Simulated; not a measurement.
Computed with DFT PBE, scalar-relativistic, plane waves, PAW. All cells share a 420 eV cutoff and Γ-centred k meshes spaced at most about 0.3 Å⁻¹ (about 0.25 or finer for metals, 2π included). No spin polarisation.

All energies are static (0 K, no zero-point motion).

Two relaxed structures of Cu₃Pt:

A.

```xyz
4
Lattice="0.0000 2.9645 2.9645 2.9645 0.0000 2.9645 2.9645 2.9645 0.0000" Properties=species:S:1:pos:R:3 pbc="T T T"
Cu    2.9645    2.9645    2.9645
Cu    1.4823    1.4823    1.4823
Cu    4.4468    4.4468    4.4468
Pt    0.0000    0.0000    0.0000
```

B.

```xyz
8
Lattice="5.2791 0.0000 0.0000 -2.6395 4.5718 0.0000 0.0000 0.0000 4.2950" Properties=species:S:1:pos:R:3 pbc="T T T"
Cu    2.6395    3.0707    1.0738
Cu   -1.3395    3.8212    3.2213
Cu    1.3000    0.7506    1.0738
Cu    0.0000    1.5011    3.2213
Cu    3.9791    0.7506    1.0738
Cu    1.3395    3.8212    3.2213
Pt    0.0000    3.0479    1.0738
Pt    2.6395    1.5239    3.2213
```

**Question.** Which would you expect to be lower, and how large is the difference?

**Answer.** B is lower, by 34 meV/atom. A has the BiF3 (D0_3) type, space group Fm-3m (No. 225), 13.0 Å³/atom and no gap on its mesh; B has the Ni3Sn (D0_19) type, space group P6_3/mmc (No. 194), 13.0 Å³/atom and no gap. Counting all near atoms (those within 1.25 times the shortest distance at each site; a plus sign parts nearer from farther groups), A has Cu 8+6, Pt 8+6 and B has Cu 12, Pt 12. Both come from invented guesses. The lowest form computed isn't among them: it has the Cu3Au (L1_2) type, space group Pm-3m (No. 221), 12.9 Å³/atom, is reached from a cell as deposited in COD and lies 22 meV/atom below the best shown.

These runs have no spin–orbit coupling, which can matter for Pt. Cells relaxed within their symmetry can be saddle points. Some structure types and database cells were kept out of the candidates from the start, so a known form may be missing.
